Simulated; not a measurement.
This script for an equation of state with a fit of AgRh, space group P-6m2 with the program, Python API holds a mistake.

The script, `agrh.py`:
```python
"""Energy against volume for AgRh, with a fit."""

import logging
import sys

import dft as az
from ase.eos import EquationOfState
from ase.units import GPa
import numpy as np

logging.basicConfig(stream=sys.stdout, format="%(levelname)s:%(name)s:%(message)s")
log = logging.getLogger("run")
log.setLevel(logging.INFO)

config = {
    "functional": "pbe",
    "filling": "fermi_dirac",
    "smearing_width": 0.1,
    "kgrid": (10, 10, 5),
}

vectors0 = np.array([
    [2.77759, 0.0, 0.0],
    [-1.38879, 2.40546, 0.0],
    [0.0, 0.0, 4.8086],
])
sites = [
    ("Ag", (0.0, 0.0, 0.5)),
    ("Rh", (2 / 3, 1 / 3, 0.0)),
]


def crystal_on(cell):
    crystal = az.Crystal(lattice=az.Lattice.of(cell))
    for symbol, position in sites:
        crystal = crystal.atom(symbol, position)
    return crystal

# uniform scaling of the cell
volumes, energies = [], []
for scale in np.linspace(0.94, 1.06, 7):
    cell = vectors0 * scale ** (1 / 3)
    model = (
        crystal_on(cell).calculation()
        .functional(config["functional"])
        .pseudopotentials("paw")
        .basis(17 * az.Ha)
        .occupations(config["filling"], width=config["smearing_width"])
        .mixing("broyden", restart="on_stall", restart_every=5)
        .kpoints(*config["kgrid"])
    )
    rep = model.run(threads=1, backend="cpu").report
    volumes.append(abs(np.linalg.det(cell)) / len(sites))
    energies.append(rep["free_energy_ev"] / len(sites))
    log.info(f"V = {volumes[-1]:8.4f} A^3/atom  F = {energies[-1]:.5f} eV/atom")

eos = EquationOfState(volumes, energies, eos="vinet")
v0, e0, bulk = eos.fit()
log.info(f"V0 = {v0:.4f} A^3/atom, E0 = {e0:.5f} eV/atom, B = {bulk / GPa:.1f} GPa")
eos.plot("eos.png")
```

```console
$ python agrh.py
Traceback (most recent call last):
  File "agrh.py", line 49, in <module>
    .mixing("broyden", restart="on_stall", restart_every=5)
     ~~~~~~^^^^^^^^^^^^^^^^^^^^^^^^^^^^^^^^^^^^^^^^^^^^^^^^
  ...
dft.errors.InputError: .mixing(restart_every=…): restart_every= goes with restart='periodic', and restart='on_stall' is stated  [scf.mixing.restart.periodic.every]
```
(Library frames cut from the traceback.)

Why does it end like this?

The fault: restart_every belongs to another restart policy. The change:

```diff
--- before
+++ after
@@ -48,3 +48,2 @@
         .occupations(config["filling"], width=config["smearing_width"])
-        .mixing("broyden", restart="on_stall", restart_every=5)
         .kpoints(*config["kgrid"])
```

The mended script runs so:

`python agrh.py` gives:
```text
DeckWarning: crystal.lattice, of which some number shows no typed digit to judge by, misses the space group found at crystal.symmetry.tolerance 1.0e-5 by more than rounding, which is why this is a [...]
INFO:run:V =  15.1002 A^3/atom  F = -6996.45538 eV/atom
INFO:run:V =  15.4215 A^3/atom  F = -6996.46875 eV/atom
INFO:run:V =  15.7428 A^3/atom  F = -6996.47456 eV/atom
INFO:run:V =  16.0640 A^3/atom  F = -6996.47373 eV/atom
INFO:run:V =  16.3853 A^3/atom  F = -6996.46706 eV/atom
INFO:run:V =  16.7066 A^3/atom  F = -6996.45530 eV/atom
INFO:run:V =  17.0279 A^3/atom  F = -6996.43907 eV/atom
INFO:run:V0 = 15.8591 A^3/atom, E0 = -6996.47498 eV/atom, B = 155.7 GPa
```
(Warnings from the package without file and line, shortened, repeats left out.)

Total energies depend on the potentials; only differences at equal settings carry meaning. Shape and fractional positions are held along the curve, so the bulk modulus is an upper value where they are free to relax, by a factor of two or more in layered or hydrogen-bonded cells. For a metal this k-point mesh is coarse: on a finer one energies can move by several to tens of meV an atom and pressures by half a GPa or more, differences at one mesh by less. This cell is a computed structure, which may not be the phase found in nature. The whole script took 15 s on 1 thread of Intel(R) Xeon(R) Platinum 8488C (Sapphire Rapids) (shared host), peak memory 0.42 GiB.

(Lines on the test bed's own set-up are left out of the output.)
